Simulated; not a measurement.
A run of the program:

input.yaml

```yaml
crystal:
  lattice:
    - [2.9194, 0.0, 0.0]
    - [-1.4597, 2.5282745638, 0.0]
    - [0.0, 0.0, 4.713]
  atoms:
    - { symbol: Ti, position: [0.3333333333, 0.6666666667, 0.72126] }
    - { symbol: Ti, position: [0.6666666667, 0.3333333333, 0.27874] }
    - { symbol: O, position: [0.0, 0.0, 0.0] }
hamiltonian:
  xc: { exchange: pbe, correlation: pbe, exx: { coeff: 0.2, omega: 0.2 } }
  pseudopotentials: { kind: paw }
kpoints:
  mp_grid: { grid: [5, 5, 3] }
scf:
  occupations: { method: fermi_dirac, width: 0.05 }
output:
  forces: true
  stress: true
  eigenvalues: true
```

Potentials or basis: built-in PAW.

Run with:

```console
$ dft run input.yaml --threads 2 --pin off --max-ram 5632MiB --backend cpu --events-out ev --progress --plain --runs-dir out
```

Hardware: 2 threads of Arm Neoverse V1, with other jobs on the host.

How long does it take, and how much memory?

It took 13 s on 2 threads of Arm Neoverse V1, with other jobs on the host, peak memory 0.62 GiB. Counts: scf iterations 21, plane waves 687, k points 12, bands 19.
